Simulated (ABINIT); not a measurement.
The system is LaS.

```
CELL_PARAMETERS angstrom
0.00000 2.92700 2.92700
2.92700 0.00000 2.92700
2.92700 2.92700 0.00000
ATOMIC_POSITIONS crystal
La 0.00000 0.00000 0.00000
S 0.50000 0.50000 0.50000
```

| Property | Result |
| --- | --- |
| Program | ABINIT 10.8.3 (patched build) |
| Task | relaxation of cell and atoms |
| Functional | LDA |
| Potentials or basis | JTH PAW LDA v2.0 |
| Cutoff | 544 eV |
| k mesh | 6 × 6 × 6 |
| Occupations | fermi-dirac, width 0.05 eV |
| Spin | no spin polarisation |

At the start: pressure -3.6 GPa; volume 25.08 Å³/atom.

Problem. How do energy, volume and symmetry change on relaxing?

Solution. Over 5 steps the energy falls by 12.2 meV/atom and the volume is 24.05 Å³/atom (-4.1 %); space group Fm-3m (No. 225, to 0.05 Å).

The path:
```
step  energy change (eV)  largest force (eV/Å)  pressure (GPa)  volume (Å³)
   1              0.0000                0.0000           -3.64        50.15
   2             -0.0111                0.0000           -2.76        49.60
   3             -0.0244                0.0000            0.24        47.97
   4             -0.0245                0.0000           -0.01        48.10
   5             -0.0245                0.0000            0.00        48.09
```

Final structure:
```
CELL_PARAMETERS angstrom
0.00000 2.88630 2.88630
2.88630 0.00000 2.88630
2.88630 2.88630 0.00000
ATOMIC_POSITIONS crystal
La 0.00000 0.00000 0.00000
S 0.50000 0.50000 0.50000
```

The LDA cell relaxation behind this (2 atoms in its input) took 79 s on one thread of Intel Xeon Platinum 8259CL (Skylake/Cascade Lake). Launch command: `abinit run.abi > log 2>&1`. The host was shared, so the time is rough.
